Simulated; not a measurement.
# Hg: equation of state

Aim: scale the cell of Hg up and down at fixed shape and fractional positions, and get the equilibrium volume and bulk modulus with LAPW, PAW and all-electron datasets made for the crystal.

Method: DFT r²SCAN, scalar-relativistic.

2 further runs of the same task are left out: 1 that didn't finish, 1 set aside as unsound or not needed.

### Step 1. Starting point

It takes space group I4/mmm (No. 139, tetragonal). The conventional cell has a = 4.139 Å, b = 4.139 Å, c = 3.605 Å, α = 90.00°, β = 90.00°, γ = 90.00°. Hg (site symmetry 4/mmm) is surrounded by 10 Hg at 3.44 to 3.60 Å.

As a file:

```xyz
1
Lattice="-2.0697 2.0697 1.8023 2.0697 -2.0697 1.8023 2.0697 2.0697 -1.8023" Properties=species:S:1:pos:R:3 pbc="T T T"
Hg    0.0000    0.0000    0.0000
```

Structure from a Materials Project entry, not relaxed further.

### Step 2. Volume × 0.95, LAPW

Input file input.yaml:

```yaml
crystal:
  lattice:
    - [-2.0346086456, 2.0346086456, 1.7717053519]
    - [2.0346086456, -2.0346086456, 1.7717053519]
    - [2.0346086456, 2.0346086456, -1.7717053519]
  atoms:
    - { symbol: Hg, position: [0.0, 0.0, 0.0] }
kpoints:
  mp_grid: { grid: [13, 13, 13] }
scf:
  occupations: { method: fermi_dirac, width: 0.08 }
hamiltonian:
  xc: r2scan
  pseudopotentials: { kind: all_electron, lapw: { basis_error: 0.0005 } }
output:
  forces: true
  stress: true
  eigenvalues: true
```

Started as:

```console
dft run input.yaml --threads 1 --pin off --max-ram 2048MiB --backend cpu --events-out ev --progress --plain --runs-dir out
```

### Step 3. Volume × 0.95, PAW

input.yaml, as its differences from that of step 2:

```diff
@@ -13,3 +13,3 @@
   xc: r2scan
-  pseudopotentials: { kind: all_electron, lapw: { basis_error: 0.0005 } }
+  pseudopotentials: { kind: paw }
 output:
@@ -18 +18,2 @@
   eigenvalues: true
+  efg: { contact_densities: true }
```

### Step 4. Volume × 0.95, crystal datasets

input.yaml, as its differences from that of step 3:

```diff
@@ -13,3 +13,3 @@
   xc: r2scan
-  pseudopotentials: { kind: paw }
+  pseudopotentials: { kind: all_electron, datasets: crystal }
 output:
```

### Step 5. Volume × 0.975, LAPW

Input file input.yaml:

```yaml
crystal:
  lattice:
    - [-2.0523017827, 2.0523017827, 1.7871122587]
    - [2.0523017827, -2.0523017827, 1.7871122587]
    - [2.0523017827, 2.0523017827, -1.7871122587]
  atoms:
    - { symbol: Hg, position: [0.0, 0.0, 0.0] }
kpoints:
  mp_grid: { grid: [13, 13, 13] }
scf:
  occupations: { method: fermi_dirac, width: 0.08 }
hamiltonian:
  xc: r2scan
  pseudopotentials: { kind: all_electron, lapw: { basis_error: 0.0005 } }
output:
  forces: true
  stress: true
  eigenvalues: true
```

### Step 6. Volume × 0.975, PAW

input.yaml, as its differences from that of step 5:

```diff
@@ -13,3 +13,3 @@
   xc: r2scan
-  pseudopotentials: { kind: all_electron, lapw: { basis_error: 0.0005 } }
+  pseudopotentials: { kind: paw }
 output:
@@ -18 +18,6 @@
   eigenvalues: true
+  efg: { contact_densities: true }
+  write_density: true
+  write_potential: true
+  elf: true
+  volumetric_format: npy
```

### Step 7. Volume × 1.025, LAPW

Input file input.yaml:

```yaml
crystal:
  lattice:
    - [-2.0868006931, 2.0868006931, 1.8171533697]
    - [2.0868006931, -2.0868006931, 1.8171533697]
    - [2.0868006931, 2.0868006931, -1.8171533697]
  atoms:
    - { symbol: Hg, position: [0.0, 0.0, 0.0] }
kpoints:
  mp_grid: { grid: [13, 13, 13] }
scf:
  occupations: { method: fermi_dirac, width: 0.08 }
hamiltonian:
  xc: r2scan
  pseudopotentials: { kind: all_electron, lapw: { basis_error: 0.0005 } }
output:
  forces: true
  stress: true
  eigenvalues: true
```

### Step 8. Volume × 1.025, PAW

input.yaml, as its differences from that of step 7:

```diff
@@ -13,3 +13,3 @@
   xc: r2scan
-  pseudopotentials: { kind: all_electron, lapw: { basis_error: 0.0005 } }
+  pseudopotentials: { kind: paw }
 output:
@@ -18 +18,6 @@
   eigenvalues: true
+  efg: { contact_densities: true }
+  write_density: true
+  write_potential: true
+  elf: true
+  volumetric_format: npy
```

### Step 9. Volume × 1.05, LAPW

Input file input.yaml:

```yaml
crystal:
  lattice:
    - [-2.1036304577, 2.1036304577, 1.8318084652]
    - [2.1036304577, -2.1036304577, 1.8318084652]
    - [2.1036304577, 2.1036304577, -1.8318084652]
  atoms:
    - { symbol: Hg, position: [0.0, 0.0, 0.0] }
kpoints:
  mp_grid: { grid: [13, 13, 13] }
scf:
  occupations: { method: fermi_dirac, width: 0.08 }
hamiltonian:
  xc: r2scan
  pseudopotentials: { kind: all_electron, lapw: { basis_error: 0.0005 } }
output:
  forces: true
  stress: true
  eigenvalues: true
```

### Step 10. Volume × 1.05, PAW

input.yaml, as its differences from that of step 9:

```diff
@@ -13,3 +13,3 @@
   xc: r2scan
-  pseudopotentials: { kind: all_electron, lapw: { basis_error: 0.0005 } }
+  pseudopotentials: { kind: paw }
 output:
@@ -18 +18,2 @@
   eigenvalues: true
+  efg: { contact_densities: true }
```

### Step 11. Volume × 1.05, crystal datasets

input.yaml, as its differences from that of step 10:

```diff
@@ -13,3 +13,3 @@
   xc: r2scan
-  pseudopotentials: { kind: paw }
+  pseudopotentials: { kind: all_electron, datasets: crystal }
 output:
```

(Steps that only read results are left out.)

What does the calculation give?

**Answer**, as computed:

```
                        quantity      value
pressure at 29.34 Å³/atom (LAPW)  -1.09 GPa
pressure at 32.42 Å³/atom (LAPW)  -1.67 GPa
```

In words: Over this range the mean stiffness −dP/dlnV is 6 GPa by LAPW; the pressure keeps one sign, so equilibrium lies outside the range. No thermal or zero-point expansion is included. Spin-orbit coupling is left out, though the cell holds Hg; in elements this heavy it can shift bands and gaps by tenths of an eV.

Timing: 13 timed runs behind this took 9.1 to 24 s of wall time each (median 19 s), on one thread of Arm Neoverse V2. The hosts were shared, and the program was a development build.
